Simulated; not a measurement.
This script for a relaxation of cell and ions of Sn, space group Fd-3m with the program through its Python package holds a mistake.

Script `vcrelax_sn.py`:
```python
# -*- coding: utf-8 -*-
"""Relax cell and ions of Sn."""

import dft as az
from ase import Atoms
from ase.io import write
from ase.neighborlist import neighbor_list
import matplotlib.pyplot as plt
import numpy as np

def edges_and_angles(cell):
    cell = np.asarray(cell)
    a, b, c = np.linalg.norm(cell, axis=1)
    cosines = cell[1] @ cell[2] / (b * c), cell[0] @ cell[2] / (a * c), cell[0] @ cell[1] / (a * b)
    return (a, b, c, *np.degrees(np.arccos(cosines)))

system = (
    az.Lattice((0.0, 3.233343, 3.233343), (3.233343, 0.0, 3.233343), (3.233343, 3.233343, 0.0))
    .atom("Sn", (0.0, 0.0, 0.0))
    .atom("Sn", (0.25, 0.25, 0.25))
)

# edges free, angles fixed
setup = (
    system.calculation()
    .functional("pbe")
    .basis(510)
    .kpoints(7, 7, 7)
    .occupations("fermi_dirac", width=150 * az.meV)
    .relax(max_steps=30, fix_cell=["angles"], stress_tolerance=0.01)
)
steps = []


def collect(event):
    if event["event"] == "relax_step":
        steps.append(event["data"])


outcome = setup.session().plan().execute(on_event=collect)
report = outcome.report
for s in steps:
    flag = "" if s["accepted"] else "  (rejected)"
    print("step %2d  E = %.5f eV  largest force component = %.4f eV/A%s" % (s["step"], s["lagrangian_ev"], s["allowed_force_max_ev_ang"], flag))

first, last = steps[0], steps[-1]
symbols = [site.symbol for site in outcome.lattice.sites]
print(f"energy gained {first['lagrangian_ev'] - last['lagrangian_ev']:.4f} eV in {len(steps) - 1} steps")
for label, vectors in (("before", first["cell_ang"]), ("after", outcome.lattice.cell_ang)):
    print(label, "a b c (A) {:.4f} {:.4f} {:.4f}  angles {:.2f} {:.2f} {:.2f}".format(*edges_and_angles(vectors)), f" V = {abs(np.linalg.det(vectors)):.3f} A^3")
print("final stress xx yy zz (GPa, compression positive):", np.round(np.diag(report["stress_gpa"]), 3) + 0.0)

fig, (top, bottom) = plt.subplots(2, 1, sharex=True, figsize=(4.5, 4))
top.plot([s["lagrangian_ev"] - last["lagrangian_ev"] for s in steps], "o-")
top.set_ylabel("E - E(final) (eV)")
bottom.semilogy([max(s["allowed_force_max_ev_ang"], 1e-6) for s in steps], "s-")
bottom.set(xlabel="step", ylabel="largest force (eV/A)")
fig.tight_layout()
fig.savefig("relax.png", dpi=100)

final = Atoms(symbols, positions=last["positions_ang"], cell=outcome.lattice.cell_ang, pbc=True)
i, j, d = neighbor_list("ijd", final, 4.5)
print("neighbours within 1.1 times the shortest distance of each atom (A)")
for atom in range(len(final)):
    near = [m for m in np.argsort(d) if i[m] == atom]
    shell = [m for m in near if d[m] < 1.1 * d[near[0]]]
    print(f"{symbols[atom]}{atom} ({len(shell)}):", ", ".join(f"{symbols[j[m]]} {d[m]:.3f}" for m in shell))

relaxed = Atoms(symbols, positions=[site.position_ang for site in outcome.lattice.sites], cell=outcome.lattice.cell_ang, pbc=True)
write("relaxed.extxyz", relaxed, format="extxyz")

print(f"free energy      {report['free_energy_ev']:.5f} eV")
print(f"per atom         {report['free_energy_ev'] / len(outcome.lattice.sites):.5f} eV")
print(f"SCF iterations   {report['n_iterations']}  (converged: {report['converged']})")
```

```console
$ python vcrelax_sn.py
Traceback (most recent call last):
  File "vcrelax_sn.py", line 18, in <module>
    az.Lattice((0.0, 3.233343, 3.233343), (3.233343, 0.0, 3.233343), (3.233343, 3.233343, 0.0))
    ~~~~~~~~~~^^^^^^^^^^^^^^^^^^^^^^^^^^^^^^^^^^^^^^^^^^^^^^^^^^^^^^^^^^^^^^^^^^^^^^^^^^^^^^^^^
TypeError: Lattice.__init__() takes 1 positional argument but 4 were given
```

Find the fault and give the corrected script.

The fault: a lattice is made by Lattice.of, not by the class itself. Mended:

```diff
--- before
+++ after
@@ -17,3 +17,3 @@
 system = (
-    az.Lattice((0.0, 3.233343, 3.233343), (3.233343, 0.0, 3.233343), (3.233343, 3.233343, 0.0))
+    az.Lattice.of((0.0, 3.233343, 3.233343), (3.233343, 0.0, 3.233343), (3.233343, 3.233343, 0.0))
     .atom("Sn", (0.0, 0.0, 0.0))
```

With that change:

Running `python vcrelax_sn.py` prints:
```text
DeckWarning: crystal.symmetry: narrowed to the stabiliser of the fixed cell quantities (relax.cell.fix) — unitary ops 48 → 12. The narrowing is safe, since a smaller group never makes results wrong: [...]
step  1  E = -12048.35316 eV  largest force component = 0.0000 eV/A
step  2  E = -12048.40817 eV  largest force component = 0.0000 eV/A
step  3  E = -12048.42381 eV  largest force component = 0.0000 eV/A
step  4  E = -12048.42427 eV  largest force component = 0.0000 eV/A
step  5  E = -12048.42427 eV  largest force component = 0.0000 eV/A
step  6  E = -12048.42441 eV  largest force component = 0.0000 eV/A
energy gained 0.0713 eV in 5 steps
before a b c (A) 4.5726 4.5726 4.5726  angles 60.00 60.00 60.00  V = 67.606 A^3
after a b c (A) 4.7118 4.7118 4.7118  angles 60.00 60.00 60.00  V = 73.970 A^3
final stress xx yy zz (GPa, compression positive): [0.004 0.004 0.004]
neighbours within 1.1 times the shortest distance of each atom (A)
Sn0 (4): Sn 2.885, Sn 2.885, Sn 2.885, Sn 2.885
Sn1 (4): Sn 2.885, Sn 2.885, Sn 2.885, Sn 2.885
free energy      -12048.42441 eV
per atom         -6024.21221 eV
SCF iterations   6  (converged: True)
```
(Warnings from the package without file and line, shortened.)

It writes `relaxed.extxyz`:
```text
2
Lattice="9.845198050275446e-18 3.3317691617257768 3.3317691617257768 3.3317691617257768 -5.015820603263019e-18 3.3317691617257768 3.3317691617257768 3.3317691617257768 -4.371550587787961e-18" Properties=species:S:1:pos:R:3 pbc="T T T"
Sn       0.00000001       0.00000001       0.00000001
Sn       1.66588458       1.66588458       1.66588458
```

Absolute energies stand on the zero of these potentials, so only differences at equal settings mean something. Forces vanish by symmetry, so the ions can't move, and the end may be a saddle. For a metal this k-point mesh is coarse: on a finer one energies can move by several to tens of meV an atom and pressures by half a GPa or more, differences at one mesh by less. Energies along a relaxation are free energies. Rows at an unchanged volume are solved on a plane-wave basis chosen afresh for that cell, so the energy jumps there and such rows are no steps of the walk. A Fermi-Dirac width this large means warm electrons, whose thermal share enters the free energy. Edges and angles are those of the cell as typed, here a primitive one, not of the conventional cell. Finished in 15 s on 1 thread of AMD EPYC 7R43 64-Core Processor (Zen 3) (shared host), peak memory 0.55 GiB.

(Lines on the test bed's own set-up are left out of the output.)
